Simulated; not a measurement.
Relaxing Rb2Te

Level of theory: DFT PBE, scalar-relativistic, plane waves, PAW. Cutoff 420 eV, Γ-centred k mesh, Gaussian smearing, no spin polarisation in the final step.

This is the end of a relaxation of cell and atoms.

```yaml
crystal:
  lattice:
    - [0.00000, 4.30082, 4.30082]
    - [4.30082, 0.00000, 4.30082]
    - [4.30082, 4.30082, 0.00000]
  atoms:
    - { symbol: Rb, position: [0.25000, 0.25000, 0.25000] }
    - { symbol: Rb, position: [0.75000, 0.75000, 0.75000] }
    - { symbol: Te, position: [0.00000, 0.00000, 0.00000] }
```

The zero of energy is the elements' standard structures at the same level; no fitted shifts are applied.

(1) What space group does it have?

(2) What is its formation energy per atom?

(3) Is it a metal?

Results:

(1) Fm-3m (No. 225). Conventional cell: a = 8.602 Å. Around Rb lie 4 Te at 3.72 Å and 6 Rb at 4.30 Å; Te is coordinated by 8 Rb at 3.72 Å.

(2) -1.010 eV/atom.

(3) No, the gap on the 6×6×6 mesh is 1.89 eV.

The final run used a 6×6×6 mesh on its 3-atom cell and 0.02 eV smearing. Spin–orbit coupling is left out.

Cost: 2 runs of about 0.39 core-minutes in all, on Intel Xeon Platinum 8259CL (Skylake/Cascade Lake) (shared hosts).